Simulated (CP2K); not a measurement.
GaN, 2 atoms in the cell. The typed cell holds 2 atoms: a = 3.020 Å, b = 3.020 Å, c = 3.020 Å, α = 60.00°, β = 60.00°, γ = 60.00°. The cell comes from a database or a generator and needn't be the stable form of this composition. The cell isn't the ideal one: atoms moved at random, drawn with an rms of 0.05 Å.

```yaml
Program: CP2K 2026.2
Task: single point
Functional: PBE
Potentials_or_basis: POTENTIAL_UZH Ga GTH-PBE-q13, N GTH-PBE-q5; TZVP-MOLOPT-PBE-GTH basis
Density_cutoff: 6123 eV
k_mesh: 11 × 11 × 11
Occupations: fermi-dirac, width 0.05 eV
Spin: no spin polarisation
SCF_solver: diagonalisation with k points
Quickstep_method: GPW
EPS_DEFAULT: 1.0E-10
EPS_SCF: 1.0E-6
MAX_SCF: 100
SCF_GUESS: ATOMIC
k_points_reduced_by_the_point_group: yes
Mesh_centred_on_Gamma: yes
CHOLESKY: OFF
EPS_EIGVAL: 1.0E-7
MIXING_METHOD: BROYDEN_MIXING
MIXING_ALPHA: 0.4
NBUFFER: 8
NGRIDS: 4
Basis_sets: Ga TZVP-MOLOPT-PBE-GTH-q13, N TZVP-MOLOPT-PBE-GTH-q5
Potentials: Ga GTH-PBE-q13 of POTENTIAL_UZH, N GTH-PBE-q5 of POTENTIAL_UZH
ADDED_MOS: "[10]"
REL_CUTOFF_Ry: 60 Ry
MIXING_BETA_1/bohr: 1.5 1/bohr
CUTOFF_of_the_grids: 450 Ry
```

Potentials or basis: POTENTIAL_UZH Ga GTH-PBE-q13, N GTH-PBE-q5; TZVP-MOLOPT-PBE-GTH basis.

Launch:

```console
$ OMP_NUM_THREADS=1 cp2k.psmp -i gan_scf.inp -o gan_scf.out
```

Hardware: 1 thread of Intel(R) Xeon(R) Platinum 8488C (Sapphire Rapids) (shared host).

Problem. Estimate the wall time of this run.

Solution. It took 3.2 min on 1 thread of Intel(R) Xeon(R) Platinum 8488C (Sapphire Rapids), with other jobs on the host, peak memory 0.55 GiB. Counts: scf iterations 12, k points 666, basis 51, bands 19, force evaluations 1.
